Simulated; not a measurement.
**TiMo: the effect of functional**

TiMo:

```
Mo Ti
1.0
     1.59357   -2.36042    0.00000
     1.59357    2.36042    0.00000
     0.00000    0.00000    4.25072
Mo Ti
1 1
Direct
  0.00000 0.00000 0.00000
  0.50000 0.50000 0.50000
```

The cell comes from a database or a generator and needn't be the stable form of this composition.

Alike in all runs:

| Item | Value |
| --- | --- |
| Program | unnamed code |
| Task | band structure |
| Potentials or basis | all-electron LAPW, scalar-relativistic |
| Basis error allowed | 0.001 eV/atom |
| k mesh | 10 × 10 × 6 |
| Occupations | fermi-dirac, width 0.05 eV |
| Spin | no spin polarisation |

```tsv
functional	cutoff	pressure (GPa)
PBEsol	262 eV (chosen from the basis error)	-6.6
LDA	262 eV (chosen from the basis error)	-11.4
r2SCAN	263 eV (chosen from the basis error)	?
```

Task: What does the run with functional r2SCAN give?

Result: Pressure -2.0 GPa.

Wall times with 2 atoms in the input: LDA band structure, 38 s; PBEsol band structure, 38 s; r2SCAN band structure, 41 s. They ran on one thread of Arm Neoverse V1. This isn't a like-for-like benchmark. The hosts were shared, so the times are rough. The program was a development build.
